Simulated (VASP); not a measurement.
Ag3Pt4, 7 atoms in the cell. The cell holds a slab with vacuum, 7 atoms: a = 2.795 Å, b = 2.795 Å, c = 29.239 Å, α = 90.00°, β = 90.00°, γ = 120.00°. 

* Program: VASP 6.6.1
* Task: work function
* Functional: BLYP
* Potentials or basis: VASP PAW PBE potentials, release 64 (Pt, Ag)
* Cutoff: 520 eV
* k mesh: 8 × 8 × 1
* Occupations: fermi-dirac, width 0.05 eV
* Spin: no spin polarisation
* Dipole correction: yes
* Further INCAR settings: ALGO = Fast; EDIFF = 1e-06

Potentials or basis: VASP PAW PBE potentials, release 64 (Pt, Ag).

The run is started by

```sh
$ cat potpaw_PBE.64/Pt/POTCAR potpaw_PBE.64/Ag/POTCAR > POTCAR
$ mpirun -np 1 vasp_std > vasp.out
```

Hardware: 1 thread of Intel(R) Xeon(R) 6975P-C (Granite Rapids) (shared host).

Question: Estimate the wall time of this run.

Answer: Run time: 4.4 min on 1 thread of Intel(R) Xeon(R) 6975P-C (Granite Rapids), with other jobs on the host, peak memory 0.39 GiB. Counts: scf iterations 45, k points 10.
